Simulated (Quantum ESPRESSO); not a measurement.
The system is Si.

```
Si
1.0
    -3.33608    3.33608    3.33608
     3.33608   -3.33608    3.33608
     3.33608    3.33608   -3.33608
Si
6
Direct
  0.50000 0.75000 0.25000
  0.25000 0.75000 0.50000
  0.25000 0.50000 0.75000
  0.50000 0.25000 0.75000
  0.75000 0.50000 0.25000
  0.75000 0.25000 0.50000
```

This isn't the form of Si at room conditions, which is diamond.

| Property | Result |
| --- | --- |
| Program | Quantum ESPRESSO 7.5 |
| Task | phonons |
| Functional | LDA |
| Potentials or basis | PseudoDojo 0.4.1 SR LDA standard |
| Cutoff | 435 eV |
| Density cutoff | 1742 eV |
| k mesh | 6 × 6 × 6 |
| Occupations | methfessel-paxton, width 0.136 eV |
| Spin | no spin polarisation |
| Form of the LDA correlation | PW92 |
| Mixing beta | 0.5 |
| Most SCF iterations | 120 |
| SCF threshold | 1.2e-09 Ry |
| Diagonalization | paro |

The cell and the atoms were relaxed first, to 24.41 Å³/atom (a = 5.751 Å, b = 5.751 Å, c = 5.751 Å, α = 109.47°, β = 109.47°, γ = 109.47°), and the response was taken there.

At Γ the optical frequencies are 49 49 49 190 367 367 367 423 423 423 463 463 463 471 471 cm⁻¹, at a pressure of 0.0 GPa.

Q: How do the modes respond when the cell is scaled evenly, at fixed shape?

A: The highest mode has a Grüneisen parameter of 1.38 and moves by +9.0 cm⁻¹ per GPa. 4 of the listed modes soften on compression, the most with -24.48. The pressures give a bulk modulus of about 72 GPa.

Frequencies at 99 % and 101 % of the volume (pressures 0.7 and -0.7 GPa), ions relaxed:
```csv
mode,99 % (cm⁻¹),101 % (cm⁻¹),Grüneisen parameter
4,35.9,58.6,-24.48
5,35.9,58.6,-24.48
6,35.9,58.6,-24.48
7,188.1,191.8,-0.99
8,369.3,365.7,0.49
9,369.3,365.7,0.49
10,369.3,365.7,0.49
11,428.6,417.2,1.35
12,428.6,417.2,1.35
13,428.6,417.2,1.35
14,469.5,456.6,1.39
15,469.5,456.6,1.39
16,469.5,456.6,1.39
17,477.6,464.6,1.38
18,477.6,464.6,1.38
```

Modes are matched by their order; those that don't vary smoothly over the three volumes are left out.

Cost: the LDA phonon run behind this took 34 min (wall time) on one thread of Arm Neoverse V1. The host was shared with other jobs, which can slow a run.
